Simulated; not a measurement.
VRu: computed DOS

```xyz
2
Lattice="3.0000 0.0000 0.0000 0.0000 3.0000 0.0000 0.0000 0.0000 3.0000" Properties=species:S:1:pos:R:3 pbc="T T T"
V     1.5000    1.5000    1.5000
Ru    0.0000    0.0000    0.0000
```

The cell is COD entry 1527980, as deposited and not checked against the literature; nothing was relaxed.

The magnetic state is the one reached from the start moments; no search over orders was made, so it needn't be the ground state.

Method: DFT, PBE, all-electron LAPW, scalar-relativistic.

Numerical set-up: a Γ-centred 11×11×11 k mesh, Fermi–Dirac smearing of 0.08 eV, basis error target 0.25 meV/atom, spin-polarised from start moments V1 1.5 μB, ending with a cell moment of 0.38 μB.

Task: Which of the resolved shells contributes most within 0.3 eV of the Fermi level?

Result: V 3d, with 72 % of all states there; Ru 4d follows with 24 %.

Task: Where is the centre of the filled Ru 4d states between -14 eV and the top of the filled states?

Result: -3.35 eV from the Fermi level.

Task: Tabulate the density of states.

Result: States per eV and cell, averaged over 0.6 eV, from -8.2 to 0.6 eV, with energies (bin centres) from the Fermi level; empty bins are left out. The partial columns, the largest 4 alone, are projections on Löwdin-orthogonalised atomic shells (those that the program's projection atoms carry: the occupied ones and, for some elements, an empty d or f shell; other empty shells have no column), summed over atoms of an element and both spins. Weights on diffuse s and p shells depend on that basis and aren't pure angular character.
| E (eV) | spin-up | spin-down | Ru 4d | V 3d | Ru 5s | V 4s |
| --- | --- | --- | --- | --- | --- | --- |
| -8.0 | 0.01 | 0.00 | 0.00 | 0.00 | 0.01 | 0.00 |
| -7.4 | 0.05 | 0.05 | 0.00 | 0.00 | 0.05 | 0.04 |
| -6.8 | 0.09 | 0.08 | 0.01 | 0.00 | 0.08 | 0.07 |
| -6.2 | 0.14 | 0.14 | 0.03 | 0.01 | 0.12 | 0.10 |
| -5.6 | 0.57 | 0.48 | 0.45 | 0.15 | 0.22 | 0.20 |
| -5.0 | 1.42 | 1.38 | 1.65 | 0.56 | 0.30 | 0.25 |
| -4.4 | 1.22 | 1.25 | 1.62 | 0.59 | 0.09 | 0.13 |
| -3.8 | 1.63 | 1.55 | 2.26 | 0.77 | 0.05 | 0.05 |
| -3.2 | 1.27 | 1.32 | 1.73 | 0.75 | 0.06 | 0.01 |
| -2.6 | 1.65 | 1.59 | 2.12 | 0.85 | 0.13 | 0.07 |
| -2.0 | 1.17 | 1.18 | 1.14 | 0.85 | 0.10 | 0.16 |
| -1.4 | 0.58 | 0.73 | 0.63 | 0.44 | 0.05 | 0.11 |
| -0.8 | 0.32 | 0.31 | 0.19 | 0.31 | 0.02 | 0.04 |
| -0.2 | 1.28 | 0.58 | 0.43 | 1.35 | 0.01 | 0.03 |
| 0.4 | 2.45 | 2.54 | 1.69 | 3.16 | 0.02 | 0.04 |

The run behind this (2 atoms in its input) took 77 s on one thread (processor not recorded). Launch command: `dft run input.yaml --threads 1 --pin off --max-ram 3072MiB --backend cpu --events-out ev --progress --plain --runs-dir out`. The program was a development build.
